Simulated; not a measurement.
Input and command of a calculation (plane waves; scalar-relativistic PAW potentials unless the input names others):

```yaml
crystal:
  lattice:
    - [3.9617584341, -2.2874119265, 0.0012767794]
    - [3.9617584341, 2.2874119265, 0.0012767794]
    - [-0.0041640405, 0.0, 9.9614632669]
  atoms:
    - { symbol: hg, position: [0.2604417773, 0.7395582227, 0.0] }
    - { symbol: Hg, position: [-0.0001687183, 0.2607510797, 0.6666746164] }
    - { symbol: Hg, position: [0.7392489203, 1.0001687183, 0.3333253836] }
    - { symbol: Se, position: [0.5227820853, 0.4772179147, 0.5] }
    - { symbol: Se, position: [0.9998061523, 0.5231257068, 0.1666505291] }
    - { symbol: Se, position: [0.4768742932, 0.0001938477, 0.8333494709] }
basis:
  ecutwfc: 420
kpoints:
  mp_grid: { grid: [8, 8, 4] }
hamiltonian:
  xc: pbe
scf:
  occupations: { method: gaussian, width: 0.02 }
  max_iter: 60
output:
  forces: true
  eigenvalues: true
  stress: true
```

```bash
dft run input.yaml --threads 1 --pin off --max-ram 2560MiB --backend cpu --events-out ev --progress --plain --runs-dir out
```

Will this input run?

The program refuses it, because of an unknown element (crystal.atoms[0].symbol: "Hg" → "hg"). With the sound run's settings it is accepted.

Abridged log:
```
Error: YAML parse error: error: line 7 column 17: `hg` is not an element symbol (H … Og, case-exact)
 --> <input>:7:17
  |
5 |     - [-0.0041640405, 0.0, 9.9614632669]
6 |   atoms:
7 |     - { symbol: hg, position: [0.2604417773, 0.7395582227, 0.0] }
  |                 ^ `hg` is not an element symbol (H … Og, case-exact)
8 |     - { symbol: Hg, position: [-0.0001687183, 0.2607510797, 0.6666746164] }
9 |     - { symbol: Hg, position: [0.7392489203, 1.0001687183, 0.3333253836] }
  |
```